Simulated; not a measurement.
Crystal: NiBi.

```
Bi Ni
1.0
     4.11794    0.00000    0.00000
    -2.05897    3.56624    0.00000
     0.00000    0.00000    5.24381
Bi Ni
2 2
Direct
  0.66667 0.33333 0.75000
  0.33333 0.66667 0.25000
  0.00000 0.00000 0.00000
  0.00000 0.00000 0.50000
```

The cell comes from a database or a generator and needn't be the stable form of this composition.

| Property | Result |
| --- | --- |
| Program | unnamed code |
| Task | relaxation of cell and atoms |
| Functional | PBE |
| Potentials or basis | built-in PAW |
| Cutoff | 420 eV (not typed: the program's choice for these potentials) |
| k mesh | 8 × 8 × 5 |
| Occupations | fermi-dirac, width 0.05 eV |
| Spin | collinear spin, ferromagnetic start |
| Starting moments | [0.0, 0.0, 1.0, 1.0] μB |

At the start: volume 19.25 Å³/atom.

Problem. How do energy, volume and symmetry change on relaxing?

Solution. It ends after 6 steps and the volume is 19.89 Å³/atom (+3.3 %); space group P6_3/mmc (No. 194, to 0.05 Å); moment 0.00 μB per cell.

Step by step:
| step | energy change (eV) | largest force (eV/Å) | volume (Å³) |
| --- | --- | --- | --- |
| 1 | 0.0000 | 0.0000 | 77.01 |
| 2 | -0.0184 | 0.0000 | 80.94 |
| 3 | -0.0251 | 0.0000 | 79.67 |
| 4 | -0.0252 | 0.0000 | 79.60 |
| 5 | -0.0252 | 0.0000 | 79.57 |
| 6 | -0.0260 | 0.0000 | 79.57 |

Final structure:
```
CELL_PARAMETERS angstrom
4.18313 0.00000 0.00000
-2.09157 3.62270 0.00000
0.00000 0.00000 5.25051
ATOMIC_POSITIONS crystal
Bi 0.66667 0.33333 0.75000
Bi 0.33333 0.66667 0.25000
Ni 0.00000 0.00000 0.00000
Ni 0.00000 0.00000 0.50000
```

Caveat: the plane-wave basis is chosen anew once the cell has moved, so the energies of steps on either side of that aren't comparable; the starting moments weren't kept.

Time and hardware: the PBE cell relaxation behind this (4 atoms in its input) took 48 s of wall time on 2 threads of Arm Neoverse V1, with a peak memory of 0.47 GiB. Command: `dft run input.yaml --threads 2 --pin off --max-ram 5632MiB --backend cpu --events-out ev --progress --plain --runs-dir out`. The host was shared, so the time is rough. The program was a development build.
